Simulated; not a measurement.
A 4-atom cell of SrGaSnH (P3m1) from a materials database, relaxed with r2SCAN. Space group P3m1 (No. 156), trigonal; conventional cell a = 4.449 Å, c = 5.150 Å, 22.07 Å³ an atom. Sr is surrounded by 3 H at 2.59 Å; Ga is surrounded by 1 H at 1.71 Å and 3 Sn at 2.67 Å; Sn is surrounded by 3 Ga at 2.67 Å; H is surrounded by 1 Ga at 1.71 Å and 3 Sr at 2.59 Å.

3 runs of a plane-wave code on this cell differ in the functional (and in the settings that go with it). Levels are in eV from each run's valence top; v1 is the last filled band, c1 the first empty one.

Run A, mean stress -3.0 GPa (compression positive):
```tsv
point	v2	v1	c1	c2
Γ	-0.62	-0.62	0.65	2.97
M	-1.57	-1.04	0.46	1.34
K	-2.99	-0.92	0.55	2.37
```

Run B, mean stress 0.0 GPa (compression positive):
```tsv
point	v2	v1	c1	c2
Γ	-0.58	-0.58	0.97	3.20
M	-1.67	-1.04	0.76	1.69
K	-3.23	-0.94	0.84	2.79
```

Run C, mean stress +0.2 GPa (compression positive):
```tsv
point	v2	v1	c1	c2
Γ	-0.61	-0.61	1.21	3.52
M	-1.75	-1.10	0.91	1.89
K	-3.44	-0.98	1.03	2.94
```

**Question.** Match the runs to LDA, r2SCAN, HSE06.

**Answer.** A is LDA, B is r2SCAN, C is HSE06. In order of the gap: LDA 0.37, r2SCAN 0.76, HSE06 0.89 eV.

Spin-unpolarised throughout; all numbers are computed.

Spin-orbit coupling is left out, which matters wherever the heavy atoms make up the band edges.

The program warns that its thresholds are loose for a hybrid's stress.

The meshes of the hybrids are coarse, so their gaps aren't converged to the digits shown.

Time and hardware: 6 timed runs behind this (inputs of 4 atoms) took 5.4 s to 2.9 min of wall time each (median 17 s), on 2 threads of Arm Neoverse V1. Of these: LDA single point, 5.4 s; r2SCAN single point, 13 s; r2SCAN relaxation, 49 s; HSE06 single point, 2.9 min. This isn't a like-for-like benchmark. The hosts were shared with other jobs. The program was a development build.
